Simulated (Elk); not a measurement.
# CdTe (F-43m) in Elk: further runs, part 2 of 2

Elk 11.2.3 (patched build). The steps go on from the part before.

### 3 Band structure, TB-mBJ, spin-orbit coupling, no magnetisation

File elk.in:

```
tasks
  0
  21

xctype
  100 208 12

rgkmax
  8.0

gmaxvr
  14.0

lmaxapw
  9

lmaxo
  8

nrmtscf
  2

nempty
  12

epsengy
  0.01

maxscl
  80

stype
  3

swidth
  0.001837466

spinorb
  .true.

cmagz
  .true.

metagga
  .true.

plot1d
  10 80
  0.0 0.0 0.0
  0.5 0.0 0.5
  0.5 0.25 0.75
  0.375 0.375 0.75
  0.0 0.0 0.0
  0.5 0.5 0.5
  0.625 0.25 0.625
  0.5 0.25 0.75
  0.5 0.5 0.5
  0.375 0.375 0.75

sppath
  './'

avec
  0.00000000000 6.05657222943 6.05657222943
  6.05657222943 0.00000000000 6.05657222943
  6.05657222943 6.05657222943 0.00000000000

atoms
  2
  'Te.in'
  1
  0.7500000000 0.7500000000 0.7500000000   0.000 0.000 0.000
  'Cd.in'
  1
  0.0000000000 0.0000000000 0.0000000000   0.000 0.000 0.000

ngridk
  7 7 7
```

File Te.in:

```
 'Te'                                       : spsymb
 'tellurium'                                : spname
  -52.0000                                  : spzn
   232600.5708                              : spmass
  0.277350E-06    2.5100    40.9670    600    : rminsp, rmt, rmaxsp, nrmt
  17                                        : nstsp
   1   0   1   2.00000  T                   : nsp, lsp, ksp, occsp, spcore
   2   0   1   2.00000  T
   2   1   1   2.00000  T
   2   1   2   4.00000  T
   3   0   1   2.00000  T
   3   1   1   2.00000  T
   3   1   2   4.00000  T
   3   2   2   4.00000  T
   3   2   3   6.00000  T
   4   0   1   2.00000  T
   4   1   1   2.00000  T
   4   1   2   4.00000  T
   4   2   2   4.00000  F
   4   2   3   6.00000  F
   5   0   1   2.00000  F
   5   1   1   2.00000  F
   5   1   2   2.00000  F
   1                                        : apword
    0.1500   0  F                           : apwe0, apwdm, apwve
   0                                        : nlx
   5                                        : nlorb
   0   2                                    : lorbl, lorbord
    0.1500   0  F                           : lorbe0, lorbdm, lorbve
    0.1500   1  F
   1   2                                    : lorbl, lorbord
    0.1500   0  F                           : lorbe0, lorbdm, lorbve
    0.1500   1  F
   2   2                                    : lorbl, lorbord
    0.1500   0  F                           : lorbe0, lorbdm, lorbve
    0.1500   1  F
   2   2                                    : lorbl, lorbord
    0.1500   0  F                           : lorbe0, lorbdm, lorbve
   -1.5022   0  T
   0   2                                    : lorbl, lorbord
    0.1500   0  F                           : lorbe0, lorbdm, lorbve
   -0.5594   0  T
```

File Cd.in:

```
 'Cd'                                       : spsymb
 'cadmium'                                  : spname
  -48.0000                                  : spzn
   204912.7176                              : spmass
  0.288675E-06    2.5100    41.8471    600    : rminsp, rmt, rmaxsp, nrmt
  15                                        : nstsp
   1   0   1   2.00000  T                   : nsp, lsp, ksp, occsp, spcore
   2   0   1   2.00000  T
   2   1   1   2.00000  T
   2   1   2   4.00000  T
   3   0   1   2.00000  T
   3   1   1   2.00000  T
   3   1   2   4.00000  T
   3   2   2   4.00000  T
   3   2   3   6.00000  T
   4   0   1   2.00000  T
   4   1   1   2.00000  F
   4   1   2   4.00000  F
   4   2   2   4.00000  F
   4   2   3   6.00000  F
   5   0   1   2.00000  F
   1                                        : apword
    0.1500   0  F                           : apwe0, apwdm, apwve
   0                                        : nlx
   5                                        : nlorb
   0   2                                    : lorbl, lorbord
    0.1500   0  F                           : lorbe0, lorbdm, lorbve
    0.1500   1  F
   1   2                                    : lorbl, lorbord
    0.1500   0  F                           : lorbe0, lorbdm, lorbve
    0.1500   1  F
   2   2                                    : lorbl, lorbord
    0.1500   0  F                           : lorbe0, lorbdm, lorbve
    0.1500   1  F
   1   2                                    : lorbl, lorbord
    0.1500   0  F                           : lorbe0, lorbdm, lorbve
   -2.3934   0  T
   2   2                                    : lorbl, lorbord
    0.1500   0  F                           : lorbe0, lorbdm, lorbve
   -0.4270   0  T
```

Potentials or basis: APW+lo.

Command:

```console
$ OMP_NUM_THREADS=4 elk
```

INFO.OUT:

```text
┌─────────────────────────┐
│ Elk code version 11.2.3 │
└─────────────────────────┘

All units are atomic (Hartree, Bohr, etc.)

┌─────────────────────────────────────────────────┐
│ Ground-state run starting from atomic densities │
└─────────────────────────────────────────────────┘

Lattice vectors :
   0.000000000       6.056572229       6.056572229
   6.056572229       0.000000000       6.056572229
   6.056572229       6.056572229       0.000000000

Reciprocal lattice vectors :
 -0.5187080306      0.5187080306      0.5187080306
  0.5187080306     -0.5187080306      0.5187080306
  0.5187080306      0.5187080306     -0.5187080306

Unit cell volume      :    444.3351787
Brillouin zone volume :   0.5582502249

Muffin-tin inner radius fraction :   0.1000000000E-01

Nuclei treated as point charges

Species : 1 (Te)
 parameters loaded from : Te.in
 name : tellurium
 nuclear charge    :   -52.00000000
 electronic charge :    52.00000000
 atomic mass :    232600.5708
 muffin-tin radius :    2.510000000
 number of radial points in muffin-tin :   1797
 inner part over the whole radius :   0.9941217458E-02
 number on inner part of muffin-tin    :   1185
 approximate nuclear radius :   0.8944870508E-04
 number of mesh points to nuclear radius :    438
 atomic positions (lattice), magnetic fields (Cartesian) :
  1 :   0.00000000  0.00000000  0.00000000    0.00000000  0.00000000  0.00000000

[... 210 lines left out ...]
└──────────────────┘

Energies :
 Fermi                       :     0.18409945967072
 sum of occupied eigenvalues :     -7506.3245234421
 electron kinetic            :      13065.752427200
 core electron kinetic       :      12716.671932797
 Coulomb                     :     -25127.400902104
 Coulomb potential           :     -20123.755677717
 nuclear-nuclear             :     -1113.0162659710
 electron-nuclear            :     -27925.780417086
 Madelung                    :     -15065.523063245
 xc potential                :     -448.32127292452
 xc effective B-field        :    -0.67813148871876E-09
 external B-field            :      0.0000000000000
 exchange                    :      0.0000000000000
 correlation                 :      0.0000000000000
 electron entropic           :    -0.18943151660675E-10
[... 25 lines left out ...]
Moments :
 interstitial                :  -0.5632071501E-20
 muffin-tins
  species : 1 (Te)
   atom 1                    :   0.7372115036E-21
  species : 2 (Cd)
   atom 1                    :   0.3948634627E-21
 total in muffin-tins        :   0.1132074966E-20
 total moment                :  -0.4499996535E-20

Tran-Blaha '09 constant c :    1.242249056

RMS change in Kohn-Sham potential (target) :   0.6458200038E-02 (   1000000.000    )
Absolute change in total energy (target)   :   0.4527119017E-06 (  0.1000000000E-05)

Convergence targets achieved

┌──────────────────┐
│ Loop number : 50 │
└──────────────────┘

Energies :
 Fermi                       :     0.18409946801614
 sum of occupied eigenvalues :     -7506.3245219206
 electron kinetic            :      13065.752422367
 core electron kinetic       :      12716.671928638
 Coulomb                     :     -25127.400900696
 Coulomb potential           :     -20123.755676245
 nuclear-nuclear             :     -1113.0162659710
 electron-nuclear            :     -27925.780415755
 Madelung                    :     -15065.523062574
 xc potential                :     -448.32126804157
 xc effective B-field        :    -0.67811395597635E-09
 external B-field            :      0.0000000000000
 exchange                    :      0.0000000000000
 correlation                 :      0.0000000000000
 electron entropic           :    -0.18943097286284E-10
[... 25 lines left out ...]
Moments :
 interstitial                :  -0.1718898234E-19
 muffin-tins
  species : 1 (Te)
   atom 1                    :   0.8520187149E-21
  species : 2 (Cd)
   atom 1                    :   0.3275883478E-21
 total in muffin-tins        :   0.1179607063E-20
 total moment                :  -0.1600937528E-19

Tran-Blaha '09 constant c :    1.242249062

┌──────────────────────────────┐
│ Self-consistent loop stopped │
└──────────────────────────────┘

Warning : core states of species 1 leak from the muffin-tin :   0.6389889708E-03

Warning : core states of species 2 leak from the muffin-tin :   0.3705310788E-03

Wrote STATE.OUT
```

Run time: 15 min. Hardware: 4 threads of Arm Neoverse V1, shared host; peak memory 0.89 GiB.

What came out:

```
Band gap on the k mesh  : 1.73 eV, direct
Band gap along the path : 1.73 eV, direct
```

Levels at the corners of the path, in eV from the valence-band top:
```tsv
point	band 31	band 32	band 33	band 34	band 35	band 36	band 37	band 38
Γ	0.00	0.00	0.00	0.00	1.73	1.73	4.80	4.80
X	-2.20	-2.20	-1.88	-1.88	2.99	2.99	3.04	3.04
W	-2.77	-2.35	-2.29	-2.26	4.52	4.83	4.92	4.97
K	-2.87	-2.59	-1.72	-1.69	3.29	3.31	4.81	4.95
Γ	0.00	0.00	0.00	0.00	1.73	1.73	4.80	4.80
L	-1.22	-1.22	-0.75	-0.75	2.46	2.46	5.41	5.41
U	-2.87	-2.59	-1.72	-1.69	3.29	3.31	4.81	4.95
W	-2.77	-2.35	-2.29	-2.26	4.52	4.83	4.92	4.97
L	-1.22	-1.22	-0.75	-0.75	2.46	2.46	5.41	5.41
K	-2.87	-2.59	-1.72	-1.69	3.29	3.31	4.81	4.95
```

Caveat: this is a model potential without an energy functional, so only levels have meaning; spin-orbit coupling enters by a second variation, which tends to give splittings of heavy p shells too low and no reliable volumes; some core charge leaks from the spheres.

### 4 Against experiment

Step 2. A measured gap of CdTe is 1.607 eV (0 K; a printed reference work, data compilation); the calculated 1.99 eV misses it by +0.38 eV. Spin-orbit coupling on Cd, Te is left out. The value is that of TB-mBJ, without temperature or zero-point motion.

Step 3. A measured gap of CdTe is 1.607 eV (0 K; a printed reference work, data compilation); the calculated 1.73 eV misses it by +0.12 eV. The value is that of TB-mBJ, without temperature or zero-point motion.
